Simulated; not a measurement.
# I (Fmmm): notebook, part 2 of 2

## 3. Relaxation of cell and atoms, PBEsol, target pressure 20 GPa, at which the enthalpy is minimised

Input file input.yaml:

```yaml
crystal:
  lattice:
    - [0.0, 2.3656004428, 3.9098401324]
    - [2.1922454667, 0.0, 3.9098401324]
    - [2.1922454667, 2.3656004428, 0.0]
  atoms:
    - { symbol: I, position: [0.0, 0.0, 0.0] }
kpoints:
  mp_grid: { grid: [9, 9, 9] }
scf:
  occupations: { method: fermi_dirac, width: 0.05 }
hamiltonian:
  xc: pbesol
  pseudopotentials: { kind: all_electron, lapw: { basis_error: 0.001 } }
output:
  forces: true
  stress: true
relax:
  f_tol: 0.02
  max_steps: 60
  cell: { p_target: 20 }
```

Potentials or basis: all-electron LAPW, scalar-relativistic.

The run is started by

```bash
> dft run input.yaml --threads 1 --pin off --max-ram 3072MiB --backend cpu --events-out ev --progress --plain --runs-dir out
```

Output:

```text
Warning: RAYON_NUM_THREADS=1 ignored (pool sized by the plan → 1); use --threads N
The last accepted step is kept in <dir> (removed where the run ends without a failure and the disk answers)
LAPW: plane waves up to 6.807 Å⁻¹, error target 1.0e-3 eV per atom; small_component_spin mean_spin; I in spheres of 1.564 Å, 25 of its electrons in bands, Dirac shells [] (how accurate: hamiltonian.pseudopotentials.lapw.basis_error, Limitations)
Engine: dft, x86_64-unknown-linux-gnu
Pseudopotentials: kind: all_electron
Pseudopotential: I, LAPW, valence charge 25, lapw/all_electron/scalar/gaussian/I, Koelling and Harmon's equation, gaussian nucleus
Functional definition: PBEsol
  exchange = pbesol_x
  correlation = pbesol_c
Crystal: 1 atoms, lattice volume = 40.553 Å³
Basis set: ecut = 176.54406412730808 eV, 205 PW (Γ), FFT grids on a1−a2, a2, a3, exchange–correlation at level 2
Bands: 17, of which v1, the nominal top of the filled ones, is band 13 counted from 1 (12 counted from 0)
Symmetry: 8 space group operations
Space group: Fmmm (ITA 69), of the structure as read, at distance tolerance 3.4e-5 Å
k-points: 125 of 729
Non-local potential: I, projectors of the file, none
Initial density: superposition of atomic densities (chi_scale 0.1, normalization cell)
Initial wavefunctions: plane waves of lowest kinetic energy (no species holds an atomic orbital)
Functional: x = pbesol(κ = 0.804, μ = 0.12345679012345678), c = pbesol(β = 0.046)
iter 1 solved again at ethr=1.78e-4 eV; its pass at ethr=1.00e-1 eV (dr2=4.46e-2 eV) is discarded
SCF iter   1: F=—  HF=-193561.229148 eV  |F-HF|=—  |Δ(HF+E_count)|=         —  Δρ=8.39e-3  dr2=4.43e-2  ethr=1.78e-4  ⟨swp⟩=3.0  Hψ=14079  notcnv=0
preconditioner: auto → LDOS  [metal: Δε(μ)=0.040 eV  Ē_g=13.081 eV  σ=0.050 eV  W_gap=0.19  n_scr=10 (ndim 8)  ℏωp=15.4 eV  f_vac=0.218  D(μ)=0.63/eV (n_scr^D=2)  β→1.0]
SCF iter   2: F=—  HF=-193561.197194 eV  |F-HF|=—  |Δ(HF+E_count)|=   3.20e-2  Δρ=2.91e-3  dr2=5.26e-3  ethr=1.77e-4  ⟨swp⟩=3.0  Hψ=6917  notcnv=0
iter 3 solved again at ethr=7.95e-8 eV; its pass at ethr=2.10e-5 eV (dr2=1.99e-5 eV) is discarded
SCF iter   3: F=—  HF=-193561.193846 eV  |F-HF|=—  |Δ(HF+E_count)|=   3.35e-3  Δρ=2.84e-4  dr2=1.99e-5  ethr=7.95e-8  ⟨swp⟩=2.0  Hψ=10907  notcnv=0
SCF iter   4: F=—  HF=-193561.194211 eV  |F-HF|=—  |Δ(HF+E_count)|=         —  Δρ=4.87e-5  dr2=4.46e-7  ethr=7.95e-8  ⟨swp⟩=2.9  Hψ=6021  notcnv=0
the basis was enlarged: its passes take 244.3 KiB over the memory plan, 1 of 1 planned eigensolver slots
SCF iter   5: F=—  HF=-193561.194187 eV  |F-HF|=—  |Δ(HF+E_count)|=   2.39e-5  Δρ=1.48e-5  dr2=5.61e-8  ethr=1.78e-9  ⟨swp⟩=3.0  Hψ=6258  notcnv=0
SCF iter   6: F=—  HF=-193561.194185 eV  |F-HF|=—  |Δ(HF+E_count)|=   2.56e-6  Δρ=3.83e-6  dr2=5.65e-9  ethr=2.24e-10  ⟨swp⟩=3.0  Hψ=6265  notcnv=0
SCF iter   7: F=-193561.194185 eV  HF=-193561.194185 eV  |F-HF|=1.08e-9  |Δ(HF+E_count)|=   8.74e-8  Δρ=6.71e-7  dr2=2.00e-10  ethr=2.26e-11  ⟨swp⟩=3.0  Hψ=6067  notcnv=0
SCF 1 converged in 7 iterations: F = -193561.194185 eV  dr2 = 2.00e-10
relax step   1: F+E_penalty+E_count = -193561.19418469 eV  Δ(F+E_penalty+E_count) = +0.000e0 eV  max|allowed force component| = 0.000e0 eV/Å  Δτ_max = 0.0000 Å  P = -1.387 GPa  Ω = 40.553 Å³  (7 SCF iters, accepted)
Crystal: 1 atoms, lattice volume = 35.227 Å³
Basis set: ecut = 193.91840345778434 eV, 205 PW (Γ), FFT grids on a1−a2, a2, a3, exchange–correlation at level 2
Initial density: handed on by an earlier stage of this run
Initial wavefunctions: those handed on with the density
iter 1 solved again at ethr=3.67e-6 eV; its pass at ethr=1.00e-1 eV (dr2=9.17e-4 eV) is discarded
[... 165 lines left out ...]
SCF iter   4: F=-193560.721721 eV  HF=-193560.721721 eV  |F-HF|=1.75e-10  |Δ(HF+E_count)|=  4.66e-10  Δρ=4.47e-7  dr2=4.58e-11  ethr=1.66e-12 (applied; sched 1.00e-12)  ⟨swp⟩=2.0  Hψ=5825  notcnv=0
SCF 16 converged in 4 iterations: F = -193560.721721 eV  dr2 = 4.58e-11
step 14 of the walk is solved again on the new datasets or the chosen basis: its energy changes by -1.26e-3 eV, its largest force is 0.0000 eV/Å (it was 0.0000), its pressure 19.971 GPa (it was 19.990). Energies from before the change do not compare with those after it
Crystal: 1 atoms, lattice volume = 24.798 Å³
Basis set: ecut = 250.60845250587857 eV, 227 PW (Γ), FFT grids on a1−a2, a2, a3, exchange–correlation at level 2
iter 1 solved again at ethr=5.71e-9 eV; its pass at ethr=1.00e-1 eV (dr2=1.43e-6 eV) is discarded
SCF iter   1: F=—  HF=-193560.720216 eV  |F-HF|=—  |Δ(HF+E_count)|=         —  Δρ=5.16e-5  dr2=5.30e-7  ethr=5.71e-9  ⟨swp⟩=5.5  Hψ=13616  notcnv=0
preconditioner: auto → Kerker (q_TF=auto, 2.732 Å⁻¹)  [metal: Δε(μ)=0.112 eV  Ē_g=15.191 eV  σ=0.050 eV  W_gap=0.49  n_scr=10 (ndim 8)  ℏωp=19.7 eV  f_vac=0.000  D(μ)=0.37/eV (n_scr^D=0)]
SCF iter   2: F=—  HF=-193560.720215 eV  |F-HF|=—  |Δ(HF+E_count)|=   1.57e-7  Δρ=3.04e-5  dr2=1.95e-7  ethr=2.12e-9  ⟨swp⟩=2.0  Hψ=5824  notcnv=0
iter 3 solved again at ethr=6.44e-11 eV; its pass at ethr=7.80e-10 eV (dr2=1.61e-8 eV) is discarded
SCF iter   3: F=-193560.720215 eV  HF=-193560.720215 eV  |F-HF|=9.02e-10  |Δ(HF+E_count)|=   4.33e-8  Δρ=8.32e-6  dr2=1.61e-8  ethr=6.44e-11  ⟨swp⟩=2.0  Hψ=10023  notcnv=0
SCF 17 converged in 3 iterations: F = -193560.720215 eV  dr2 = 1.61e-8
relax step  15: F+E_penalty+E_count = -193560.72021535 eV  Δ(F+E_penalty+E_count) = +1.506e-3 eV  max|allowed force component| = 0.000e0 eV/Å  Δτ_max = 0.0000 Å  P = +20.005 GPa  Ω = 24.798 Å³  (3 SCF iters, accepted)
iter 1 solved again at ethr=6.11e-11 eV; its pass at ethr=1.00e-1 eV (dr2=1.53e-8 eV) is discarded
SCF iter   1: F=—  HF=-193560.720217 eV  |F-HF|=—  |Δ(HF+E_count)|=         —  Δρ=9.47e-6  dr2=1.54e-8  ethr=6.11e-11  ⟨swp⟩=3.8  Hψ=11481  notcnv=0  reapply=11
SCF iter   2: F=-193560.720217 eV  HF=-193560.720217 eV  |F-HF|=3.84e-9  |Δ(HF+E_count)|=   1.34e-8  Δρ=6.20e-6  dr2=7.51e-9  ethr=6.11e-11  ⟨swp⟩=2.0  Hψ=5824  notcnv=0
SCF 18 converged in 2 iterations: F = -193560.720217 eV  dr2 = 7.51e-9
relax step  16: F+E_penalty+E_count = -193560.72021673 eV  Δ(F+E_penalty+E_count) = -1.377e-6 eV  max|allowed force component| = 0.000e0 eV/Å  Δτ_max = 0.0000 Å  P = +20.005 GPa  Ω = 24.798 Å³  stress off target by 1.49e-2 GPa  SCF on the basis re-selected at this cell (its energy is not comparable with the rows above)  (2 SCF iters)
basis re-selected at this cell: Δ(F+E_penalty+E_count) = -1.377e-6 eV, ΔP = -0.000 GPa vs the last step (what re-selecting the basis moved, after the strain that the cell walked since its last selection, with what the two solves' SCF thresholds leave and, on support functions, any second-order correction that the steps lacked; it is no measure of the basis error at this ecutwfc). This SCF's stress stands 1.49e-2 GPa from its target on what of the cell is left free (relax.cell.stress_tol is 5.00e-2 GPa) and its largest allowed force component is 0.00e0 eV/Å (relax.f_tol is 2.00e-2 eV/Å): within both
SCF converged after 2 iterations
Free energy (F): -193560.720217 eV
Harris-Foulkes:  -193560.720217 eV  (|F-HF|=3.84e-9)
Internal energy: -193560.716891 eV  (E = F + TS)
E sigma→0 (E₀):  -193560.718554 eV
Entropy (-TS):   -0.003326 eV (-3.326 meV/atom)
Fermi energy:    16.350013 eV
--- Per-component energies (eV) ---
  E_band       = -1184.287046
  E_kinetic    = 204851.098865
  E_xc         = -4860.922550
  E_electrostatic = -393550.893205  (all electrons and nuclei)
  E_smearing   = -0.003326  (= −TS)
  E_closure    = 0.000000  (closes the sum)
  E_atoms      = -193559.551800  (free atoms, spherical and without spin; not in F)
  Σ components = -193560.720217   (vs F -193560.720217, Δ=0.00e0)
  Basis errors (estimates in eV, not in F): energy 9.1e-4 per atom: plane waves 8.9e-4 (6.8e-4 summed), levels above the bands 4.1e-100, relativity 2.2e-8, radial functions 2.3e-5, core shells 9.2e-9; eigenvalues (radial functions only) 1.5e-6; not estimated: angular momenta, meshes, grids; target (lapw.basis_error) 1.0e-3; muffin-tin radii I 1.328 Å
--- Forces (eV/Å), atoms counted from 1 ---
  atom   1  I     -0.00000000     0.00000000     0.00000000
  max |Σ_I F_I| component: 3.94e-31 eV/Å
--- Stress (GPa, compression-positive) ---
       20.014872       0.000000      -0.000000
        0.000000      20.011968       0.000000
       -0.000000       0.000000      19.988342
  P = ⅓ Tr σ = 20.0051 GPa (200.051 kbar)
--- Band table (eV; the first three rows and the last of 125) ---
  k-point 0: bands = ["-159.4830", "-106.6153", "-106.6153", "-106.4256", "-29.6363", "-29.5685", "-29.4237", "-29.4236", "-29.3946", "-0.3421", "16.7394", "18.3210", "18.3215", "24.0960", "24.4628", "26.8770", "27.4627"]
  k-point 1: bands = ["-159.4830", "-106.6154", "-106.6153", "-106.4256", "-29.6305", "-29.5704", "-29.4252", "-29.4229", "-29.3923", "-0.1079", "16.1285", "16.8860", "18.3699", "24.1545", "25.0343", "25.6282", "27.5245"]
  k-point 2: bands = ["-159.4829", "-106.6159", "-106.6152", "-106.4256", "-29.6162", "-29.5751", "-29.4292", "-29.4210", "-29.3856", "0.5734", "13.4744", "15.8012", "18.5112", "22.6030", "25.1874", "27.0553", "28.8566"]
  k-point 124: bands = ["-159.4830", "-106.6155", "-106.6153", "-106.4257", "-29.6331", "-29.5684", "-29.4158", "-29.4135", "-29.3910", "2.0262", "8.9990", "14.7175", "16.5588", "22.1242", "24.0121", "33.3772", "34.8087"]
--- Relaxed structure (15 steps of the walk, 15 accepted, 1 SCFs on fresh bases) ---
  F+E_penalty+E_count = -193560.72021673 eV   max|allowed force component| = 0.000e0 eV/Å   (the final SCF, on the basis selected at the relaxed cell)
  cell:  # Å, volume = 24.7979 Å³
    - [5.375016230745693e-32, 2.1082468614515375, 2.789956930198976]
    - [2.1079774328728633, -8.577774935304734e-17, 2.789956930198976]
    - [2.1079774328728633, 2.1082468614515375, -5.189876695224348e-17]
  atoms:
    - { symbol: I, position: [0.0, 0.0, 0.0] }
```

Wall time 4 min (1 thread of Intel Xeon at 2.50GHz (Skylake/Cascade Lake), shared host); peak memory 0.34 GiB.

What came out:

- Free energy: -193560.7202 eV
- Relaxed volume: 24.80 Å³/atom
- Relaxed cell: a = 3.497 Å, b = 3.497 Å, c = 2.981 Å, α = 64.77°, β = 64.77°, γ = 50.46°
- Space group after relaxing (to 0.05 Å): I4/mmm (No. 139)
- Energy change on relaxing (the enthalpy is what falls): +474.0 meV/atom
- Ionic steps: 16
- Pressure after relaxing: 20.0 GPa
- Band gap on the k mesh: none (metal or under the smearing width)

Step by step:
```csv
step,energy change (eV),largest force (eV/Å),volume (Å³)
1,0.0000,0.0000,40.55
2,0.0181,0.0000,35.23
3,0.1206,0.0000,31.55
4,0.2119,0.0000,29.11
5,0.2915,0.0000,27.26
6,0.4007,0.0000,25.63
7,0.4861,0.0000,24.82
8,0.4955,0.0000,24.65
9,0.4778,0.0000,24.78
10,0.4722,0.0000,24.83
11,0.4706,0.0000,24.84
12,0.4699,0.0000,24.84
13,0.4712,0.0000,24.83
14,0.4737,0.0000,24.81
15,0.4740,0.0000,24.80
16,0.4740,0.0000,24.80
```

Final structure:
```cif
data_structure
_symmetry_space_group_name_H-M 'P 1'
_symmetry_Int_Tables_number 1
_cell_length_a 3.4969
_cell_length_b 3.4968
_cell_length_c 2.9813
_cell_angle_alpha 64.771
_cell_angle_beta 64.765
_cell_angle_gamma 50.464
_cell_volume 24.80
loop_
_atom_site_label
_atom_site_type_symbol
_atom_site_fract_x
_atom_site_fract_y
_atom_site_fract_z
_atom_site_occupancy
I1 I 0.00000 0.00000 0.00000 1
```

Caveat: the volume moved by over 15 %; an odd number of electrons without spin polarisation forces a metal; a magnetic or distorted state may lie lower. The run has no spin-orbit coupling, so splittings on I are missing.

## 4. Relaxation of cell and atoms, PBEsol, target pressure 30 GPa, at which the enthalpy is minimised

input.yaml, as its differences from that of step 3:

```diff
@@ -20,2 +20,2 @@
   max_steps: 60
-  cell: { p_target: 20 }
+  cell: { p_target: 30 }
```

Potentials or basis: all-electron LAPW, scalar-relativistic.

The run is started by

```bash
> dft run input.yaml --threads 1 --pin off --max-ram 3072MiB --backend cpu --events-out ev --progress --plain --runs-dir out
```

Output:

```text
Warning: RAYON_NUM_THREADS=1 ignored (pool sized by the plan → 1); use --threads N
[... 1 set-up line as earlier in the session ...]
LAPW: plane waves up to 6.807 Å⁻¹, error target 1.0e-3 eV per atom; small_component_spin mean_spin; I in spheres of 1.564 Å, 25 of its electrons in bands, Dirac shells [] (how accurate: hamiltonian.pseudopotentials.lapw.basis_error, Limitations)
[... 6 set-up lines as earlier in the session ...]
Crystal: 1 atoms, lattice volume = 40.553 Å³
Basis set: ecut = 176.54406412730808 eV, 205 PW (Γ), FFT grids on a1−a2, a2, a3, exchange–correlation at level 2
Bands: 17, of which v1, the nominal top of the filled ones, is band 13 counted from 1 (12 counted from 0)
[... 2 set-up lines as earlier in the session ...]
k-points: 125 of 729
[... 4 set-up lines as earlier in the session ...]
iter 1 solved again at ethr=1.78e-4 eV; its pass at ethr=1.00e-1 eV (dr2=4.46e-2 eV) is discarded
[... 223 lines left out ...]
  E_band       = -1133.100275
  E_kinetic    = 204854.045698
  E_xc         = -4861.824151
  E_electrostatic = -393552.595578  (all electrons and nuclei)
  E_smearing   = -0.003341  (= −TS)
  E_closure    = 0.000000  (closes the sum)
  E_atoms      = -193559.551800  (free atoms, spherical and without spin; not in F)
  Σ components = -193560.377372   (vs F -193560.377372, Δ=0.00e0)
  Basis errors (estimates in eV, not in F): energy 9.1e-4 per atom: plane waves 8.5e-4 (6.5e-4 summed), levels above the bands 4.1e-94, relativity 1.2e-8, radial functions 5.9e-5, core shells 2.5e-8; eigenvalues (radial functions only) 7.4e-7; not estimated: angular momenta, meshes, grids; target (lapw.basis_error) 1.0e-3; muffin-tin radii I 1.286 Å
--- Forces (eV/Å), atoms counted from 1 ---
  atom   1  I      0.00000000     0.00000000    -0.00000000
  max |Σ_I F_I| component: 5.12e-32 eV/Å
--- Stress (GPa, compression-positive) ---
       30.011335       0.000000      -0.000000
        0.000000      30.009543       0.000000
       -0.000000       0.000000      30.000925
  P = ⅓ Tr σ = 30.0073 GPa (300.073 kbar)
--- Band table (eV; the first three rows and the last of 125) ---
  k-point 0: bands = ["-157.3965", "-104.5068", "-104.5068", "-104.3899", "-27.5179", "-27.4523", "-27.3745", "-27.3745", "-27.3554", "1.0908", "20.2420", "20.9033", "20.9034", "27.1786", "28.6997", "29.0185", "29.2816"]
  k-point 1: bands = ["-157.3965", "-104.5070", "-104.5068", "-104.3900", "-27.5123", "-27.4539", "-27.3753", "-27.3729", "-27.3532", "1.3491", "18.9137", "19.9390", "20.8684", "26.8111", "27.7130", "29.0627", "29.6909"]
  k-point 2: bands = ["-157.3965", "-104.5074", "-104.5068", "-104.3900", "-27.4990", "-27.4582", "-27.3778", "-27.3688", "-27.3463", "2.1056", "15.6563", "18.9706", "20.8087", "25.2946", "27.4196", "30.5562", "30.5875"]
  k-point 124: bands = ["-157.3965", "-104.5071", "-104.5069", "-104.3904", "-27.5192", "-27.4481", "-27.3557", "-27.3532", "-27.3509", "4.6653", "10.4879", "16.1837", "18.0325", "23.4883", "25.3761", "37.3407", "37.5133"]
--- Relaxed structure (15 steps of the walk, 15 accepted, 1 SCFs on fresh bases) ---
  F+E_penalty+E_count = -193560.37737235 eV   max|allowed force component| = 0.000e0 eV/Å   (the final SCF, on the basis selected at the relaxed cell)
  cell:  # Å, volume = 22.5421 Å³
    - [1.5605545778639036e-32, 2.1079269035173116, 2.536690444162501]
    - [2.1078589829258134, -9.986621914529014e-17, 2.536690444162501]
    - [2.1078589829258134, 2.1079269035173116, -6.042282145327653e-17]
  atoms:
    - { symbol: I, position: [0.0, 0.0, 0.0] }
```

Wall time 5 min (1 thread of Intel Xeon at 2.50GHz (Skylake/Cascade Lake), shared host); peak memory 0.35 GiB.

What came out:

```
Free energy                                            : -193560.3774 eV
Relaxed volume                                         : 22.54 Å³/atom
Relaxed cell                                           : a = 3.298 Å, b = 3.298 Å, c = 2.981 Å, α = 63.13°, β = 63.13°, γ = 53.73°
Space group after relaxing (to 0.05 Å)                 : I4/mmm (No. 139)
Energy change on relaxing (the enthalpy is what falls) : +816.8 meV/atom
Ionic steps                                            : 16
Pressure after relaxing                                : 30.0 GPa
Band gap on the k mesh                                 : none (metal or under the smearing width)
```

Step by step:
| step | energy change (eV) | largest force (eV/Å) | volume (Å³) |
| --- | --- | --- | --- |
| 1 | 0.0000 | 0.0000 | 40.55 |
| 2 | 0.0210 | 0.0000 | 35.13 |
| 3 | 0.1578 | 0.0000 | 31.08 |
| 4 | 0.3071 | 0.0000 | 28.30 |
| 5 | 0.4305 | 0.0000 | 26.27 |
| 6 | 0.5358 | 0.0000 | 24.69 |
| 7 | 0.8058 | 0.0000 | 22.91 |
| 8 | 0.7555 | 0.0000 | 23.04 |
| 9 | 0.7933 | 0.0000 | 22.75 |
| 10 | 0.9204 | 0.0000 | 22.05 |
| 11 | 0.7535 | 0.0000 | 22.91 |
| 12 | 0.8137 | 0.0000 | 22.58 |
| 13 | 0.8177 | 0.0000 | 22.55 |
| 14 | 0.8170 | 0.0000 | 22.56 |
| 15 | 0.8169 | 0.0000 | 22.54 |
| 16 | 0.8168 | 0.0000 | 22.54 |

Final structure:
```
CELL_PARAMETERS angstrom
0.00000 2.10793 2.53669
2.10786 0.00000 2.53669
2.10786 2.10793 0.00000
ATOMIC_POSITIONS crystal
I 0.00000 0.00000 0.00000
```

Caveat: the volume moved by over 15 %; an odd number of electrons without spin polarisation forces a metal; a magnetic or distorted state may lie lower.

## 5. The runs side by side

```tsv
cell	gap on the mesh (eV)	pressure (GPa)
relaxed to 10 GPa	-	10.0
relaxed to 20 GPa	none	20.0
relaxed to 30 GPa	none	30.0
```

Alike in all rows: task relaxation of cell and atoms; level PBEsol; potentials or basis all-electron LAPW, scalar-relativistic; no spin polarisation; k mesh 9 × 9 × 9; smearing fermi-dirac 0.05 eV; basis error allowed 0.001 eV/atom.

Caveats: the volume moved by over 15 %; an odd number of electrons without spin polarisation forces a metal (some runs); a magnetic or distorted state may lie lower (some runs).

Compare energies only between runs with the same functional and basis.
